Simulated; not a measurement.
Crystal: Fe.

```
Fe
1.0
     2.41537    0.00000    0.00000
     1.20126    2.35867    0.00000
     0.00726   -0.00016    4.27309
Fe
2
Direct
  0.13700 0.22948 0.25000
  0.86300 0.77052 0.75000
```

This isn't the form of Fe at room conditions, which is bcc.

Alike in all runs: program unnamed; functional PBEsol; potentials or basis all-electron LAPW, scalar-relativistic; cutoff 328 eV (chosen from the basis error); basis error allowed 0.001 eV/atom; k mesh 12 × 11 × 6; occupations fermi-dirac, width 0.05 eV.

**Question.** Only the start or the spin constraint differs. Which run ends lowest in energy?
A. no spin polarisation
B. collinear spin, antiferromagnetic start of up to 3 μB
C. collinear spin, ferrimagnetic start of up to 3 μB
D. collinear spin, ferromagnetic start of up to 3 μB

**Answer.** D.

```tsv
start	free energy over the lowest (meV/atom)	net moment (μB)	site or absolute moments (μB)	gap
no spin polarisation	245.8	-	-	none (metal or under the smearing width)
collinear spin, ferromagnetic start of up to 3 μB	0.0	5.00	Fe +2.54	none (metal or under the smearing width)
collinear spin, ferrimagnetic start of up to 3 μB	76.1	0.00	Fe +2.11, -2.11	none (metal or under the smearing width)
collinear spin, antiferromagnetic start of up to 3 μB	76.1	0.00	Fe +2.11, -2.11	none (metal or under the smearing width)
```

The spin-polarised runs without a constraint all converged, yet they end up to 76 meV/atom apart: a converged run can sit in a state that isn't the lowest. Allowing spin polarisation gains 246 meV/atom. A still lower state may exist.

Caveats: the magnetic or orbital state may not be the lowest (some runs).

Run times: 4 timed runs behind this (PBEsol single point; inputs of 2 atoms) took 69 s to 5.3 min of wall time each, on 2 threads of Intel Xeon at 2.5 GHz (Skylake/Cascade Lake). Launch command: `dft run input.yaml --threads 2 --pin off --max-ram 6144MiB --backend cpu --events-out ev --progress --plain --runs-dir out`. The hosts were shared with other jobs. The program was a development build.
